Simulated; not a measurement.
A surface is cut from this relaxed crystal of Ti$_{2}$O$_{3}$:

```cif
data_structure
_symmetry_space_group_name_H-M 'R-3c:H'
_symmetry_Int_Tables_number 167
_cell_length_a 5.1006
_cell_length_b 5.1006
_cell_length_c 14.0064
_cell_angle_alpha 90.000
_cell_angle_beta 90.000
_cell_angle_gamma 120.000
_cell_volume 315.57
loop_
_atom_site_label
_atom_site_type_symbol
_atom_site_symmetry_multiplicity
_atom_site_Wyckoff_symbol
_atom_site_fract_x
_atom_site_fract_y
_atom_site_fract_z
_atom_site_occupancy
Ti1 Ti 12 c 0.00000 0.00000 0.34525 1
O1 O 18 e 0.31224 0.00000 0.25000 1
```

Miller indices refer to the conventional cell of R-3c (No. 167), a = 5.101 Å, b = 5.101 Å, c = 14.006 Å, α = 90.00°, β = 90.00°, γ = 120.00°.

The (001) slab of 17 planes, 12.0 Å thick with 15 Å of vacuum as cut; outer planes Ti (top) and Ti (bottom).

All numbers below come from DFT PBE, scalar-relativistic, plane waves, PAW. Plane waves to 420 eV, a k mesh through Γ of 9×9×1 on the computed 27-atom cell and Gaussian smearing (0.10 eV); no spin polarisation. A dipole correction removes the field between periodic images along c.

The slab isn't stoichiometric (Ti4O5), so its surface energy depends on the chemical potentials; it is given with the excess atoms taken from the element's standard state, a limit at which the compound may itself be unstable, so the figure can be too low.

With the atoms at the bulk's places:

For the slab as cut, the surface energy with the excess atoms taken from the elements is 2.88 J/m² and the work function is 4.37 eV.

Q: What changes when all atoms relax within this surface cell and its symmetry?

A: The energy falls by 0.197 J/m² a face, and the largest move is 0.33 Å.

For the relaxed slab, the surface energy with the excess atoms taken from the elements is 2.68 J/m² and the work function is 3.98 eV.

```
plane (bottom to top) atoms spacing to next, bulk (Å) relaxed (Å) change (%)
                    1     Ti                      0.334        0.739      +121.2
                    2     Ti                      1.000        0.563       -43.8
                    3     O3                      1.000        1.114       +11.4
                    4     Ti                      0.334        0.282       -15.6
                    5     Ti                      1.000        1.028        +2.8
                    6     O3                      1.000        1.025        +2.5
                    7     Ti                      0.334        0.321        -4.0
                    8     Ti                      1.000        1.005        +0.5
                    9     O3                      1.000        1.005        +0.5
                   10     Ti                      0.334        0.321        -4.0
                   11     Ti                      1.000        1.025        +2.5
                   12     O3                      1.000        1.028        +2.8
                   13     Ti                      0.334        0.282       -15.6
                   14     Ti                      1.000        1.114       +11.4
                   15     O3                      1.000        0.563       -43.8
                   16     Ti                      0.334        0.739      +121.2
                   17     Ti
```

Spin polarisation was left out, and a magnetic state may lie lower.

Run times: 6 of the runs behind this (inputs of 2 to 27 atoms) needed 5.6 s to 9.2 min of wall time each (median 67 s), on 1 to 4 threads of Intel Xeon Platinum 8259CL (Skylake/Cascade Lake) or Intel Xeon at 2.5 GHz (Skylake/Cascade Lake), where recorded. Of these: PBE single point (2 runs, 10 to 27 atoms), 31 to 95 s each on 4 threads; PBE cell relaxation (10 atoms), 2.6 min on 4 threads; PBE relaxation (27 atoms), 9.2 min on 4 threads. Launch command of the longest: `dft run input.yaml --threads 4 --pin off --max-ram 10240MiB --backend cpu --events-out ev --progress --plain --runs-dir out`. Each time covers all that its run computed. Some hosts were shared, so the times are rough. The program was a development build.
